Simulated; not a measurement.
Input, command and steps of a relaxation.

```yaml
crystal:
  lattice:
    - [-4.8377076239, -4.8377076239, 4.8377076239]
    - [4.8377076239, -4.8377076239, -4.8377076239]
    - [4.8377076239, 4.8377076239, 4.8377076239]
  atoms:
    - { symbol: Be, position: [0.0, 0.75, 0.25] }
    - { symbol: Be, position: [0.75, 0.75, 0.5] }
    - { symbol: Be, position: [0.25, 0.5, 0.25] }
    - { symbol: Be, position: [0.0, 0.5, 0.5] }
    - { symbol: Be, position: [0.75, 0.5, 0.75] }
    - { symbol: Be, position: [0.5, 0.75, 0.75] }
    - { symbol: Be, position: [0.25, 0.75, 0.0] }
    - { symbol: Be, position: [0.75, 1.0, 0.25] }
    - { symbol: Be, position: [0.5, 0.25, 0.25] }
    - { symbol: Be, position: [0.25, 0.25, 0.5] }
    - { symbol: Be, position: [0.0, 0.25, 0.75] }
    - { symbol: Be, position: [0.75, 0.25, 0.0] }
    - { symbol: Be, position: [0.5, 0.5, 0.0] }
    - { symbol: Be, position: [0.5, 0.0, 0.5] }
    - { symbol: Be, position: [0.25, 0.0, 0.75] }
    - { symbol: Be, position: [0.0, 0.0, 0.0] }
    - { symbol: S, position: [0.25, 0.75, 0.75] }
    - { symbol: S, position: [0.0, 0.75, 0.0] }
    - { symbol: S, position: [0.5, 0.5, 0.75] }
    - { symbol: S, position: [0.25, 0.5, 0.0] }
    - { symbol: S, position: [0.0, 0.5, 0.25] }
    - { symbol: S, position: [0.75, 0.75, 0.25] }
    - { symbol: S, position: [0.5, 0.75, 0.5] }
    - { symbol: S, position: [0.0, 0.0, 0.75] }
    - { symbol: S, position: [0.75, 0.25, 0.75] }
    - { symbol: S, position: [0.5, 0.25, 0.0] }
    - { symbol: S, position: [0.25, 0.25, 0.25] }
    - { symbol: S, position: [0.0, 0.25, 0.5] }
    - { symbol: S, position: [0.75, 0.5, 0.5] }
    - { symbol: S, position: [0.75, 0.0, 0.0] }
    - { symbol: S, position: [0.5, 0.0, 0.25] }
    - { symbol: S, position: [0.25, 0.0, 0.5] }
    - { symbol: F, position: [0.0044465851, -0.0032234563, 0.5119972338] }
total_charge: -1
basis:
  ecutwfc: 420
  xc_grid: 2
kpoints:
  mp_grid: { grid: [2, 2, 2], shift: [0.5, 0.5, 0.5] }
hamiltonian:
  xc: pbesol
scf:
  occupations: { method: gaussian, width: 0.02 }
output:
  forces: true
  stress: false
  eigenvalues: true
  write_density: true
  write_potential: true
  elf: true
  volumetric_format: npy
relax:
  adjacent_minimum: "off"
  f_tol: 0.02
  max_steps: 60
```

```bash
dft run input.yaml --threads 4 --pin off --max-ram 8192MiB --backend cpu --events-out ev --progress --plain --runs-dir out
```

These are results of an electronic-structure code, DFT PBEsol, scalar-relativistic, plane waves, PAW, not measurements.

The cell holds a point defect: F interstitial, charge −1.

Of 16 frames 6 are shown, positions in Å and forces in eV/Å; the SCF threshold varies from step to step.

```xyz
33
Lattice="-4.8377 -4.8377 4.8377 4.8377 -4.8377 -4.8377 4.8377 4.8377 4.8377" Properties=species:S:1:pos:R:3:forces:R:3 pbc="T T T" step=1 free_energy_over_end_meV_per_atom=113.59
Be    4.8377   -2.4189   -2.4189   -0.0130   -0.0353    0.0103
Be    2.4189   -4.8377    2.4189    0.0722   -0.0133    0.0616
Be    2.4189   -2.4189    0.0000   -0.0057    0.0048    0.0102
Be    4.8377    0.0000    0.0000   -0.1928    0.1678    0.1530
Be    2.4189   -2.4189    4.8377    0.0068   -0.0010    0.0100
Be    4.8377   -2.4189    2.4189    0.0034   -0.0093    0.0099
Be    2.4189   -4.8377   -2.4189    0.0117    0.0054    0.0007
Be    2.4189   -7.2566    0.0000   -0.0223    0.0080   -0.0394
Be    0.0000   -2.4189    2.4189    0.0028    0.0131   -0.0027
Be    2.4189    0.0000    2.4189   -0.0485   -0.0255    0.0273
Be    4.8377    2.4189    2.4189    0.0034    0.0854    0.0785
Be   -2.4189   -4.8377    2.4189   -0.0107    0.0062    0.0065
Be    0.0000   -4.8377    0.0000    0.1831   -0.2109    0.1546
Be    0.0000    0.0000    4.8377    0.1867    0.1728   -0.2382
Be    2.4189    2.4189    4.8377    0.0460    0.0424   -0.0393
Be    0.0000    0.0000    0.0000   -0.2063   -0.2240   -0.2484
S     6.0471   -1.2094    1.2094    0.0209   -0.0322    0.0550
S     3.6283   -3.6283   -3.6283   -0.0423    0.0758    0.0704
S     3.6283   -1.2094    3.6283   -0.0457   -0.0283   -0.0537
S     1.2094   -3.6283   -1.2094    0.0434    0.0313   -0.0507
S     3.6283   -1.2094   -1.2094   -0.0319   -0.0374   -0.0423
S     1.2094   -6.0471    1.2094   -1.7733    1.6731   -1.8723
S     3.6283   -3.6283    1.2094   -0.0540    0.0541    0.0370
S     3.6283    3.6283    3.6283    2.5858    2.5207    2.4293
S     1.2094   -1.2094    6.0471    0.0472   -0.0597    0.0397
S    -1.2094   -3.6283    1.2094   -0.0374    0.0259    0.0588
S     1.2094   -1.2094    1.2094    0.0823   -0.0350    0.0737
S     3.6283    1.2094    1.2094    1.5262   -1.6140   -1.6645
S     1.2094   -3.6283    3.6283    0.0236    0.0464   -0.0397
S    -3.6283   -3.6283    3.6283    0.0864    0.0832   -0.0248
S    -1.2094   -1.2094    3.6283   -0.0635   -0.0666   -0.0219
S     1.2094    1.2094    3.6283   -2.0761   -2.1253    1.8875
F     2.4398    2.4710    2.5140   -0.3087   -0.4989   -0.8362
33
Lattice="-4.8377 -4.8377 4.8377 4.8377 -4.8377 -4.8377 4.8377 4.8377 4.8377" Properties=species:S:1:pos:R:3:forces:R:3 pbc="T T T" step=4 free_energy_over_end_meV_per_atom=64.27
Be    4.9071   -2.4210   -2.4079   -0.0042   -0.0053    0.0075
Be    2.4330   -4.9285    2.4388    0.0114   -0.0908    0.0167
Be    2.4179   -2.4254   -0.0039    0.0016   -0.0031   -0.0021
Be    4.8887   -0.0582   -0.0632    0.0134   -0.0124   -0.0120
Be    2.4166   -2.4250    4.8334   -0.0024   -0.0006   -0.0025
Be    4.8378   -2.4240    2.4061   -0.0010    0.0014   -0.0057
Be    2.4161   -4.8406   -2.4308   -0.0040   -0.0025   -0.0025
Be    2.4158   -7.2500    0.0500   -0.0052    0.0042   -0.0821
Be   -0.0011   -2.4263    2.4073   -0.0023   -0.0056   -0.0020
Be    2.4106    0.0596    2.4333   -0.0111   -0.0485    0.0106
Be    4.7598    2.4391    2.4421   -0.0174    0.0171    0.0183
Be   -2.4192   -4.8389    2.4065    0.0031   -0.0008   -0.0050
Be   -0.0684   -4.7770   -0.0779   -0.0083    0.0077   -0.0094
Be   -0.0869   -0.0914    4.9105   -0.0060   -0.0077    0.0008
Be    2.4279    2.4309    4.7288    0.0060    0.0108   -0.2078
Be    0.1111    0.1060    0.0995    0.0084    0.0049    0.0004
S     6.0695   -1.2370    1.1807    0.0019    0.0120    0.0100
S     3.6405   -3.5907   -3.5945   -0.0029   -0.0053    0.0017
S     3.6039   -1.2062    3.5969   -0.0072   -0.0088    0.0037
S     1.1957   -3.6072   -1.2427    0.0072    0.0124    0.0117
S     3.6365   -1.2320   -1.2360   -0.0120   -0.0036    0.0036
S     1.0846   -5.9301    1.0783    0.0558   -0.0907    0.0040
S     3.5933   -3.6507    1.2357    0.0135    0.0088    0.0062
S     3.8097    3.8043    3.7966    0.0947    0.0620    0.0220
S     1.1943   -1.2460    6.0718    0.0054    0.0117    0.0118
S    -1.2397   -3.6031    1.1792    0.0130    0.0004    0.0111
S     1.2492   -1.2036    1.2424   -0.0039    0.0007    0.0070
S     3.7313    1.1004    1.0975   -0.1048    0.0751    0.0504
S     1.2294   -3.6479    3.5991    0.0084    0.0097    0.0125
S    -3.5890   -3.5921    3.6272    0.0016    0.0056    0.0026
S    -1.2404   -1.2435    3.6259   -0.0052   -0.0013   -0.0046
S     1.0604    1.0568    3.7619   -0.0065   -0.0335   -0.0682
F     2.4344    2.4801    2.5363   -0.0409    0.0761    0.1916
33
Lattice="-4.8377 -4.8377 4.8377 4.8377 -4.8377 -4.8377 4.8377 4.8377 4.8377" Properties=species:S:1:pos:R:3:forces:R:3 pbc="T T T" step=7 free_energy_over_end_meV_per_atom=50.62
Be    4.8806   -2.4401   -2.3915   -0.0699   -0.0655    0.0166
Be    2.4595   -4.9800    2.4795    0.0477    0.1130    0.0605
Be    2.4242   -2.4394   -0.0156    0.0239   -0.0169    0.0012
Be    4.8314   -0.0027   -0.0131    0.0542   -0.0370    0.0289
Be    2.4181   -2.4393    4.8145   -0.0007   -0.0099   -0.0124
Be    4.8476   -2.4322    2.3725    0.0279    0.0207   -0.0562
Be    2.4138   -4.8610   -2.4633   -0.0247   -0.0388   -0.0428
Be    2.4055   -7.2398   -0.0102   -0.0035    0.0156    0.0234
Be   -0.0113   -2.4459    2.3760   -0.0306   -0.0442   -0.0402
Be    2.3825   -0.0037    2.4589   -0.0531   -0.0630    0.0306
Be    4.8046    2.4801    2.4841    0.2763    0.0474    0.0037
Be   -2.4090   -4.8321    2.3737    0.0451    0.0331   -0.0511
Be   -0.0429   -4.8092   -0.0706   -0.0308    0.0274    0.0266
Be   -0.1138   -0.1329    4.9073   -0.0233   -0.0433   -0.0386
Be    2.4304    2.4567    4.5104   -0.0687    0.0833    0.0699
Be    0.1868    0.1592    0.1284    0.1001    0.0479   -0.0116
S     6.0678   -1.2425    1.1239   -0.0446    0.0670   -0.0139
S     3.6365   -3.5908   -3.6032   -0.0201    0.0144   -0.0137
S     3.6233   -1.2255    3.5911    0.0287   -0.0556    0.0058
S     1.2109   -3.6341   -1.2469    0.0008    0.0217   -0.0191
S     3.6334   -1.2110   -1.2284   -0.0362    0.0265    0.0215
S     1.1146   -5.9887    1.0927    0.1402   -0.1182    0.0137
S     3.5873   -3.6679    1.2285   -0.0169   -0.0265    0.0190
S     3.9381    3.8858    3.8111    0.4468    0.1545   -0.1302
S     1.2097   -1.2536    6.0527   -0.0137   -0.0492    0.0342
S    -1.2520   -3.5955    1.1160    0.0865   -0.0639   -0.0147
S     1.2628   -1.2258    1.2360    0.0370   -0.0275   -0.0074
S     3.6425    1.1864    1.1883   -0.1368    0.1840    0.1880
S     1.2078   -3.6612    3.5999    0.0164   -0.0350    0.0094
S    -3.5644   -3.5785    3.5977    0.0423    0.0284   -0.0208
S    -1.2468   -1.2622    3.5988   -0.0112   -0.0270   -0.0330
S     1.0007    0.9755    3.7213   -0.1151   -0.2988   -0.1002
F     2.3498    2.6325    2.9084   -0.6745    0.1365    0.0526
33
Lattice="-4.8377 -4.8377 4.8377 4.8377 -4.8377 -4.8377 4.8377 4.8377 4.8377" Properties=species:S:1:pos:R:3:forces:R:3 pbc="T T T" step=10 free_energy_over_end_meV_per_atom=28.66
Be    4.9119   -2.4452   -2.3920    0.2488    0.1482    0.0586
Be    2.4378   -5.0297    2.5011   -0.1865   -0.2762    0.1130
Be    2.4561   -2.4593   -0.0190    0.0419   -0.0160    0.0020
Be    4.7957    0.0395    0.0399   -0.0168    0.0199   -0.0323
Be    2.4401   -2.4617    4.7992    0.0100   -0.0229   -0.0103
Be    4.8564   -2.4539    2.3609   -0.0140   -0.0263    0.0078
Be    2.4384   -4.8739   -2.4741    0.0257    0.0135    0.0177
Be    2.3949   -7.2230   -0.0194   -0.0100    0.0189    0.0453
Be   -0.0010   -2.4707    2.3568    0.0402   -0.0243    0.0252
Be    2.3747   -0.0484    2.4745    0.0621    0.0178   -0.0218
Be    4.9112    2.4778    2.4803   -0.0190   -0.0731   -0.0371
Be   -2.3755   -4.8334    2.3532    0.0297   -0.0288    0.0201
Be   -0.0451   -4.8042   -0.1141   -0.0064    0.0026   -0.0809
Be   -0.1068   -0.1792    4.8972    0.0057    0.0099    0.0489
Be    2.3683    2.5116    4.5677    0.0531   -0.0502    0.0547
Be    0.2322    0.1327    0.0950   -0.0501   -0.0471    0.0124
S     6.0433   -1.2162    1.1454   -0.0044    0.0088    0.0939
S     3.6631   -3.6131   -3.6252    0.0216   -0.0857   -0.0382
S     3.6359   -1.2533    3.5744   -0.0022   -0.0221   -0.0306
S     1.2532   -3.6475   -1.2579    0.0392   -0.0115   -0.0250
S     3.6508   -1.2037   -1.2176   -0.0142   -0.0090    0.0089
S     1.1024   -5.9841    1.0115    0.0493   -0.0527   -0.2424
S     3.5969   -3.7015    1.2282    0.0791    0.0049   -0.0382
S     4.0204    3.8284    3.7452   -0.0967   -0.3896   -0.1375
S     1.2513   -1.2683    6.0345    0.0422    0.0073   -0.0315
S    -1.2365   -3.6019    1.0930   -0.0243    0.0269    0.0214
S     1.2866   -1.2520    1.2221   -0.0089   -0.0164   -0.0186
S     3.5835    1.2693    1.2887    0.0346   -0.0423   -0.0222
S     1.2028   -3.6783    3.6125   -0.0027    0.0650    0.0201
S    -3.5319   -3.5842    3.5794   -0.0188   -0.0677   -0.0499
S    -1.2375   -1.2922    3.5809    0.0624    0.0131   -0.0575
S     1.0160    0.9026    3.6966    0.3730    0.1481   -0.1088
F     1.9401    2.9979    3.1101   -0.7449    0.7583    0.4342
33
Lattice="-4.8377 -4.8377 4.8377 4.8377 -4.8377 -4.8377 4.8377 4.8377 4.8377" Properties=species:S:1:pos:R:3:forces:R:3 pbc="T T T" step=13 free_energy_over_end_meV_per_atom=4.24
Be    4.9941   -2.3836   -2.3626    0.1209    0.1158    0.0472
Be    2.3631   -5.0526    2.5168   -0.1321   -0.0550    0.0358
Be    2.4630   -2.4692   -0.0188    0.0326   -0.0106    0.0010
Be    4.8200    0.0205    0.0227   -0.0151    0.0172   -0.0012
Be    2.4629   -2.4580    4.8113    0.0079   -0.0214   -0.0043
Be    4.8564   -2.4692    2.3754    0.0049   -0.0144   -0.0048
Be    2.4634   -4.8633   -2.4597    0.0160   -0.0002    0.0010
Be    2.4295   -7.2614   -0.0616    0.0217   -0.0214    0.0016
Be    0.0111   -2.4642    2.3580    0.0329   -0.0223    0.0181
Be    2.4226   -0.0763    2.4253    0.0609   -0.0002   -0.0565
Be    4.9292    2.4208    2.4255   -0.0067   -0.0779   -0.0740
Be   -2.3714   -4.8474    2.3578    0.0256   -0.0246    0.0123
Be   -0.0238   -4.8164   -0.1071   -0.0220    0.0284   -0.0373
Be   -0.0476   -0.1340    4.8697    0.0196    0.0376    0.0251
Be    2.3268    2.5303    4.5956   -0.0020   -0.0183   -0.0330
Be    0.1588    0.0561    0.0428   -0.0693   -0.0408   -0.0020
S     6.0458   -1.2110    1.2136   -0.0195    0.0198    0.1452
S     3.6909   -3.6235   -3.6264    0.0222   -0.0551   -0.0353
S     3.6515   -1.2618    3.5772    0.0053   -0.0136   -0.0044
S     1.2654   -3.6543   -1.2578    0.0266   -0.0125   -0.0015
S     3.6268   -1.2097   -1.2145   -0.0654   -0.0087   -0.0030
S     1.1720   -6.0281    0.9721    0.1075   -0.0900   -0.0019
S     3.6182   -3.7038    1.2183    0.0479   -0.0087   -0.0309
S     3.9410    3.6915    3.6662   -0.1745   -0.2024   -0.0702
S     1.2636   -1.2644    6.0249    0.0282    0.0147   -0.0189
S    -1.2173   -3.6189    1.1182    0.0052   -0.0042    0.0239
S     1.2755   -1.2608    1.1960   -0.0117   -0.0143   -0.0183
S     3.6034    1.2421    1.2533    0.0593   -0.0624   -0.0640
S     1.2075   -3.6250    3.6234   -0.0034    0.1182    0.0049
S    -3.5548   -3.6317    3.5758   -0.0200   -0.0493   -0.0280
S    -1.1994   -1.2746    3.5764    0.0411    0.0198   -0.0272
S     1.1446    0.9350    3.6496    0.2090    0.1824   -0.0589
F     1.5371    3.3477    3.3716   -0.3540    0.2751    0.2601
33
Lattice="-4.8377 -4.8377 4.8377 4.8377 -4.8377 -4.8377 4.8377 4.8377 4.8377" Properties=species:S:1:pos:R:3:forces:R:3 pbc="T T T" step=16 free_energy_over_end_meV_per_atom=0.00
Be    5.0338   -2.3236   -2.3231    0.0030    0.0014    0.0038
Be    2.3140   -5.0451    2.5283    0.0027    0.0019   -0.0014
Be    2.4531   -2.4791   -0.0130    0.0008    0.0007    0.0018
Be    4.8580   -0.0174   -0.0164    0.0008   -0.0012   -0.0004
Be    2.4807   -2.4478    4.8236   -0.0007   -0.0013    0.0014
Be    4.8545   -2.4791    2.3901    0.0002    0.0006   -0.0013
Be    2.4805   -4.8533   -2.4464    0.0001   -0.0003   -0.0031
Be    2.4590   -7.2941   -0.0833   -0.0002    0.0004    0.0021
Be    0.0170   -2.4493    2.3601   -0.0007    0.0026   -0.0004
Be    2.4591   -0.0840    2.3824   -0.0005    0.0015    0.0012
Be    4.9261    2.3806    2.3815    0.0001   -0.0001    0.0013
Be   -2.3843   -4.8525    2.3605   -0.0030    0.0005    0.0007
Be   -0.0041   -4.8309   -0.0862    0.0027   -0.0021    0.0032
Be   -0.0031   -0.0869    4.8453    0.0004    0.0027   -0.0004
Be    2.3158    2.5259    4.6327   -0.0008    0.0004    0.0065
Be    0.0925    0.0049    0.0065   -0.0015    0.0008    0.0022
S     6.0557   -1.2157    1.2697    0.0022   -0.0031   -0.0033
S     3.7005   -3.6337   -3.6321   -0.0015    0.0012   -0.0002
S     3.6626   -1.2591    3.5840    0.0036    0.0000   -0.0020
S     1.2629   -3.6602   -1.2533   -0.0020   -0.0029   -0.0010
S     3.5745   -1.2176   -1.2158    0.0037    0.0001   -0.0011
S     1.2246   -6.0632    0.9874   -0.0020    0.0005    0.0045
S     3.6345   -3.6996    1.2079   -0.0017    0.0014   -0.0033
S     3.8575    3.6128    3.6151   -0.0026    0.0033   -0.0012
S     1.2631   -1.2543    6.0164   -0.0004   -0.0023   -0.0028
S    -1.2038   -3.6313    1.1401    0.0044   -0.0029   -0.0021
S     1.2587   -1.2599    1.1790    0.0000   -0.0002   -0.0023
S     3.6403    1.2001    1.2009   -0.0011    0.0009    0.0017
S     1.2181   -3.5687    3.6235    0.0002   -0.0061   -0.0013
S    -3.5792   -3.6607    3.5792    0.0012    0.0023   -0.0004
S    -1.1744   -1.2549    3.5799   -0.0013   -0.0006   -0.0004
S     1.2254    0.9876    3.6136   -0.0049    0.0012   -0.0025
F     1.3563    3.4909    3.4905   -0.0013   -0.0012    0.0005
```

The run took 2.3 min on 4 threads of Arm Neoverse V1, on a shared host, peak memory 1.2 GiB.